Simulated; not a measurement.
LiZn:

```xyz
4
Lattice="0.0000 3.1170 3.1170 3.1170 0.0000 3.1170 3.1170 3.1170 0.0000" Properties=species:S:1:pos:R:3 pbc="T T T"
Zn    1.5585    1.5585    1.5585
Zn    0.0000    0.0000    0.0000
Li    4.6755    4.6755    4.6755
Li    3.1170    3.1170    3.1170
```

| Property | Result |
| --- | --- |
| Program | unnamed code |
| Task | single point |
| Functional | PBE |
| Potentials or basis | built-in PAW |
| Cutoff | 420 eV (not typed: the program's choice for these potentials) |
| k mesh | 7 × 7 × 7 |
| Occupations | fermi-dirac, width 0.05 eV |
| Spin | no spin polarisation |

On this cell: pressure -1.3 GPa; largest force zero by symmetry; band gap on the k mesh none (metal or under the smearing width).

The same run follows on a disturbed copy (atoms moved at random, drawn with an rms of 0.05 Å):

```xyz
4
Lattice="0.0000 3.1170 3.1170 3.1170 0.0000 3.1170 3.1170 3.1170 0.0000" Properties=species:S:1:pos:R:3 pbc="T T T"
Zn    1.5589    1.5496    1.4969
Zn   -0.0253    0.0229    0.0532
Li    4.6885    4.7060    4.6314
Li    3.1029    3.1576    3.1138
```

Problem. What changes?

Solution. The energy (extrapolated to zero smearing) moves by +5.2 meV/atom; pressure -1.2 GPa; largest force 0.285 eV/Å; band gap on the k mesh none (metal or under the smearing width).

Forces on the atoms (eV/Å):
```
Zn  -0.040  0.102  0.221
Zn   0.066 -0.025 -0.276
Li  -0.081  0.004  0.171
Li   0.055 -0.082 -0.117
```

Stress tensor (GPa, compression positive):
```
-1.10  0.11 -0.04
 0.11 -1.10  0.06
-0.04  0.06 -1.31
```

Time and hardware: of two timed runs behind this (PBE single point; inputs of 4 atoms), the shorter needed 1 s of wall time and the longer 8.5 s, on 2 threads of Arm Neoverse V2. Launch command: `dft run input.yaml --threads 2 --pin off --max-ram 5120MiB --backend cpu --events-out ev --progress --plain --runs-dir out`. The hosts were shared, so the times are rough. The program was a development build.
